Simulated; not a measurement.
Clean, relaxed (001) surface of Si2W, space group I4/mmm (No. 139) (top face towards +c; atoms held fixed, by place in the list: 1, 2, 3):

```yaml
crystal:
  lattice:
    - [3.20250, 0.00000, 0.00000]
    - [0.00000, 3.20250, 0.00000]
    - [0.00000, 0.00000, 23.49489]
  atoms:
    - { symbol: Si, position: [0.00000, 0.00000, 0.36178] }
    - { symbol: W, position: [0.50000, 0.50000, 0.41684] }
    - { symbol: Si, position: [0.00000, 0.00000, 0.47189] }
    - { symbol: Si, position: [0.50000, 0.50000, 0.52567] }
    - { symbol: W, position: [0.00000, 0.00000, 0.58039] }
    - { symbol: Si, position: [0.50000, 0.50000, 0.63389] }
```

Computed with DFT PBEsol, scalar-relativistic, plane waves, PAW. Cutoff 420 eV; k points 9×9×1 on the computed 6-atom cell (Γ-centred); Gaussian smearing, width 0.10 eV; no spin polarisation. A dipole correction removes the field between periodic images along c.

E_ads counts from the clean slab and the free adsorbate (spin-polarised where it has unpaired electrons); negative means bound. With the adsorbate the cell is lengthened along c to keep the vacuum.

Problem. Cu (atom) is put at the hollow (over W) at (0.00, 0.00) site, one adsorbate per 10.3 Å². What structure does it relax to?

Solution. E_ads = -3.91 eV. Contacts: Cu–Si 2.54 Å, Cu–W 2.64 Å.

```yaml
crystal:
  lattice:
    - [3.20250, 0.00000, 0.00000]
    - [0.00000, 3.20250, 0.00000]
    - [0.00000, 0.00000, 25.49489]
  atoms:
    - { symbol: Si, position: [0.00000, 0.00000, 0.33340] }
    - { symbol: W, position: [0.50000, 0.50000, 0.38414] }
    - { symbol: Si, position: [0.00000, 0.00000, 0.43487] }
    - { symbol: Si, position: [0.50000, 0.50000, 0.48637] }
    - { symbol: W, position: [0.00000, 0.00000, 0.53474] }
    - { symbol: Si, position: [0.50000, 0.50000, 0.59316] }
    - { symbol: Cu, position: [0.00000, 0.00000, 0.63836] }
```

Each end is the local minimum or symmetric point that its start leads to. The slab is only 6.5 Å thick, so the energies aren't converged with thickness.

The adsorbed runs have no spin polarisation, so weakly bound open-shell ends lie too high.

Wall time of the runs, where recorded: PBEsol single point, 54 s; PBEsol relaxation (4 runs, 6 to 7 atoms), 24 s to 2.2 min each; PBEsol cell relaxation (3 atoms), 1.7 min. They ran on one thread of various AMD EPYC and Intel Xeon processors (where recorded). Launch command of the longest: `dft run input.yaml --threads 1 --pin off --max-ram 2560MiB --backend cpu --events-out ev --progress --plain --runs-dir out`. This isn't a like-for-like benchmark. Some hosts were shared, and the program was a development build.
